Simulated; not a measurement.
A vibration from a frozen displacement in Zr2O

Computed with DFT PBEsol, scalar-relativistic, plane waves, PAW. Settings: plane waves to 420 eV, k-mesh 10×10×10 (Γ-centred), Gaussian smearing 0.15 eV. No spin polarisation. Energies are free energies at this smearing, counted from the undisturbed cell; pressure is positive in compression.

Reference structure (relaxed at this level; it needn't be the usual structure):

```xyz
6
Lattice="4.8003 0.0000 0.0000 0.0000 4.8003 0.0000 0.0000 0.0000 4.8003" Properties=species:S:1:pos:R:3 pbc="T T T"
Zr    1.2001    1.2001    3.6002
Zr    3.6002    1.2001    1.2001
Zr    1.2001    3.6002    1.2001
Zr    3.6002    3.6002    3.6002
O     0.0000    0.0000    0.0000
O     2.4001    2.4001    2.4001
```

Atom 5 (O) is moved by x along the Cartesian unit vector (0.577, 0.577, -0.577); the cell and all other atoms stay fixed. The cell's volume is 110.61 Å³; the moved atoms weigh 15.999 u together and the others 380.895 u.

```
  x (Å)  ΔE (meV/cell) total force on the moved atoms along the move (eV/Å) pressure (GPa)
-0.3000         289.91                                                1.4213          1.3416
-0.2400         205.93                                                1.3633          0.9632
-0.1800         128.22                                                1.2098          0.6050
-0.0600          17.38                                                0.5508          0.0857
 0.0000           0.00                                                0.0000          0.0039
 0.1200          94.03                                               -1.7295          0.4325
 0.2400         465.50                                               -4.7311          2.0298
 0.3000         812.95                                               -6.9460          3.4327
```

Problem. What frequency belongs to this motion?

Solution. The force constant is k = −dF/dx = 10.924 eV/Å², from the parabola through x = -0.0600, 0 and 0.1200. In every cell the moved atoms swing against the rest, so the mass is μ = m₁m₂/(m₁ + m₂) = 15.354 u, and ν̃ = 521.5 cm⁻¹ × √(|k|/μ) = 440 cm⁻¹. Steps this long are already anharmonic: the energies of the same points give k = 11.926 eV/Å², so the harmonic k is uncertain by that gap or more. The pattern needn't be a normal mode: ν̃² is then a weighted mean of the squared nonzero frequencies at the zone centre of this cell, so it lies between the lowest and the highest of them.

Problem. How far does the harmonic law reach?

Solution. At x = -0.300 Å, kx²/2 = 491.58 meV against the computed 289.91 meV (-41.0 %): the well softens in this direction at large amplitude.

No gap shows at this level, though a semilocal functional can close a small gap that the real compound has; without a gap these slopes depend on the k mesh and the smearing.

Cost: 8 runs of about 4.5 core-minutes in all, on Intel Xeon Processor @ 2.70GHz (shared hosts).

The well is strongly lopsided: at 0.3000 Å the oxygen pays 812.95 meV one way and 289.91 meV the other. The geometry explains this. Oxygen sits in a tetrahedron of Zr, and positive x drives it straight at one Zr, where short-range repulsion rises steeply, while negative x takes it towards the opposite, more open triangular face. A tetrahedral site has no inversion centre, so a cubic term is allowed, and the softening is one-sided, with hardening on the other branch. The same term probably accounts for most of the gap between the two force constants, since a parabola through unevenly spaced energies absorbs it into the curvature, whereas one through the forces can represent it. Pressure rises for displacements of either sign, which suggests that this motion stiffens when the cell is compressed. The restoring force shows that oxygen is held against this one displacement, but not that the cuprite-like framework is stable against Zr motion or against the familiar suboxides with oxygen in octahedral sites of hexagonal Zr.
